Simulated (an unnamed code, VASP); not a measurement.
One calculation of Cu, two programs

```
Cu
1.0
     0.00000   -1.78169   -1.78169
     0.00000    1.78169   -1.78169
     3.56337    0.00000    0.00000
Cu
2
Direct
  0.50000 0.50000 0.50000
  0.00000 0.00000 0.00000
```

Alike in both runs: task single point; functional PBEsol; k mesh 14 × 14 × 10; occupations gaussian, width 0.15 eV; no spin polarisation.

|  | VASP | unnamed code |
| --- | --- | --- |
| version | VASP 6.6.1 | unnamed code |
| potentials or method | VASP PAW PBE potentials, release 64 (Cu) | scalar-relativistic, plane waves, PAW |
| plane-wave cutoff (eV) | 520 | 420 |
| valence electrons in the cell | 22 | 38 |

```tsv
	VASP	unnamed code	unnamed code less VASP
gap on the k mesh at the Fermi level (eV)	none	none	-
pressure (GPa)	0.7	0.1	-0.65
```

A gap of «none» marks a metal or a gap that the smearing closes. The two sets of potentials don't hold the same shells in valence.

Caveats: the PAW data sets were made with another functional, which shifts forces and pressure a little (VASP); the run breaks the cell's symmetry a little (VASP).

How long it took:

- unnamed code: 2.6 s of wall time on 1 thread of an Intel Xeon Platinum 8559C (Emerald Rapids), started by `dft run input.yaml --threads 1 --pin off --max-ram 2560MiB --backend cpu --events-out ev --progress --plain --runs-dir out`.

Each time is that of a single run on a host shared with other jobs, which can slow it. A run may also have computed things that aren't shown. The unnamed code was a development build.
